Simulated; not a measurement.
Random displacements in SiGe

Theory: DFT PBEsol, scalar-relativistic, plane waves, PAW. Cutoff 420 eV, Γ-centred 12×12×6 k-points, Gaussian smearing of 0.03 eV. No spin polarisation. Energies are free energies at this smearing, counted from the undisturbed cell; pressure is positive in compression.

The undisturbed cell (as given, not relaxed at this level, and it needn't be the usual structure):

```
CELL_PARAMETERS angstrom
3.90445 0.00000 0.00000
-1.95223 3.38135 0.00000
0.00000 0.00000 6.45078
ATOMIC_POSITIONS crystal
Si 0.66667 0.33333 0.87461
Si 0.33333 0.66667 0.37461
Ge 0.66667 0.33333 0.50039
Ge 0.33333 0.66667 0.00039
```

The atoms are displaced (Å, in the unstrained cell):

| atom | ux | uy | uz |
| --- | --- | --- | --- |
| Si1 | -0.285 | 0.127 | -0.115 |
| Si2 | -0.009 | 0.464 | -0.030 |
| Ge3 | 0.218 | -0.617 | -0.053 |
| Ge4 | 0.076 | 0.026 | 0.198 |

The cell is not strained.

**Question.** What are the energy change, the stress and the forces?

**Answer.** ΔE = 4240.1 meV/atom; stress (xx, yy, zz, yz, xz, xy; compression positive) (4.33, 99.10, 46.61, 71.19, 9.59, 15.87) GPa.
```
atom Fx (eV/Å) Fy Fz
 Si1       3.15   -1.90   -0.30
 Si2      -9.25  -46.75  -29.83
 Ge3       8.76   47.38   32.18
 Ge4      -2.66    1.26   -2.05
```

Cost: 1 run of about 1.2 core-minutes, on Intel Xeon Platinum 8259CL (Skylake/Cascade Lake) (shared hosts).